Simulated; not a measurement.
A plane-wave DFT run (scalar-relativistic PAW potentials unless the input names others): input and command.

```yaml
crystal:
  lattice:
    - [3.7112100472, 0.0, 0.0]
    - [0.0, 3.7112100472, 0.0]
    - [0.0, 0.0, 3.7112100472]
  atoms:
    - { symbol: Co, position: [0.5, 0.5, 0.0], spin: -0.36 }
    - { symbol: Co, position: [0.5, 0.0, 0.5], spin: -0.36 }
    - { symbol: Co, position: [0.0, 0.5, 0.5], spin: -0.36 }
    - { symbol: W, position: [0.0, 0.0, 0.0], spin: 0.11 }
basis:
  ecutwfc: 420
kpoints:
  mp_grid: { grid: [0, 12, 12] }
hamiltonian:
  xc: pbe
scf:
  occupations: { method: gaussian, width: 0.1 }
  max_iter: 50
output:
  forces: true
  eigenvalues: true
  stress: true
magnetization:
  spin_polarized: true
```

```bash
dft run input.yaml --threads 1 --pin off --max-ram 2560MiB --backend cpu --events-out ev --progress --plain --runs-dir out
```

What will the program do with this input?

The program refuses it, because of a mesh with a zero (kpoints.mp_grid.grid: [12, 12, 12] → [0, 12, 12]). With the sound run's settings it is accepted.

Abridged log:
```
Error: invalid value for `kpoints.mp_grid.grid`: each dimension must be in 1..=255
```